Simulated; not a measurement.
## C: checking an input

C is taken as a measured crystal structure (space group Fd-3m), 2 atoms in the cell. Source: COD entry 2300702, which need not be the ambient phase.

Method: DFT, PBE, PAW, plane waves, scalar-relativistic (development build ahead of 0.2.0).

```yaml
crystal:
  lattice:
    - [0.0, 1.78332, 1.78332]
    - [1.78332, 0.0, 1.78332]
    - [1.78332, 1.78332, 0.0]
  atoms:
    - { symbol: C, position: [0.75, 0.75, 0.75] }
    - { symbol: C, position: [0.5, 0.5, 0.5] }
hamiltonian:
  xc: pbe
  pseudopotentials: { kind: paw }
basis:
  ecutwfc: 420
kpoints:
  mp_grid: { grid: [0, 4, 4] }
scf:
  occupations: { method: fermi_dirac, width: 0.05 }
  lower_state_search: "off"
output:
  forces: true
  stress: true
```

Gaps of semilocal functionals run low against measured ones.

Command:
```sh
dft run input.yaml --threads 2 --pin off --max-ram 5120MiB --backend cpu --events-out ev --progress --plain --runs-dir out
```

Machine: 2 threads of Intel(R) Xeon(R) Processor @ 2.50GHz (Skylake/Cascade Lake), on a shared host.

**Question.** Does the program run this input?

**Answer.** No, it refuses it: invalid value for `kpoints.mp_grid.grid`: each dimension must be in 1..=255

**Question.** What has to change?

**Answer.** The fault: mesh with a zero. Each direction needs at least one point. Without it the same cell converges in 6 iterations, with a gap of 4.14 eV on the k-mesh.
